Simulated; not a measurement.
Runs of the program on ZnCdO2. The structure is trigonal, space group P3m1 (No. 156). The conventional cell has a = 3.446 Å, b = 3.446 Å, c = 5.705 Å, α = 90.00°, β = 90.00°, γ = 120.00°. Cd (site symmetry 3m) has 4 O at 2.19 to 2.24 Å as nearest neighbours. Zn (site symmetry 3m) is surrounded by 4 O at 1.98 to 2.07 Å. Around O (site symmetry 3m) lie 1 Zn at 1.98 Å and 3 Cd at 2.19 Å. O (site symmetry 3m) is surrounded by 3 Zn at 2.07 Å and 1 Cd at 2.24 Å. The cell comes from a database or a generator and needn't be the stable form of this composition.

| task | level | cell | cutoff (eV) | basis error allowed | gap on the mesh (eV) | pressure (GPa) | largest force (eV/Å) |
| --- | --- | --- | --- | --- | --- | --- | --- |
| band structure | LDA | as given | 395 | 0.002 eV/atom | - | -10.7 | (a) |
| band structure | r2SCAN | as given | 396 | 0.002 eV/atom | 0.41 | -5.9 | (b) |
| single point | PBEsol | atoms moved at random, drawn with an rms of 0.05 Å | 403 | 0.001 eV/atom | none | -6.1 | 0.65 |
| single point | PBEsol | as given | 428 | 0.001 eV/atom | none | -6.4 | 0.12 |
| band structure | PBEsol | as given | 395 | 0.002 eV/atom | - | -6.4 | 0.12 |

Alike in all rows: potentials or basis all-electron LAPW, scalar-relativistic; no spin polarisation; k mesh 9 × 9 × 5; smearing fermi-dirac 0.05 eV.

Estimate the missing entries.

(a) 0.19; (b) 0.16.

A k mesh can miss the band edges, and the runs leave out spin-orbit coupling on Cd.

A gap of «none» marks a metal or a gap under the smearing width.

Wall times with 4 atoms in the input: LDA band structure, 57 s; PBEsol band structure, 58 s; r2SCAN band structure, 58 s; PBEsol single point (2 runs), 64 s to 3.9 min each. They ran on 2 threads of Arm Neoverse V2. Launch command: `dft run input.yaml --threads 2 --pin off --max-ram 8192MiB --backend cpu --events-out ev --progress --plain --runs-dir out`. Each time covers all that its run computed. The hosts were shared, so the times are rough. The program was a development build.
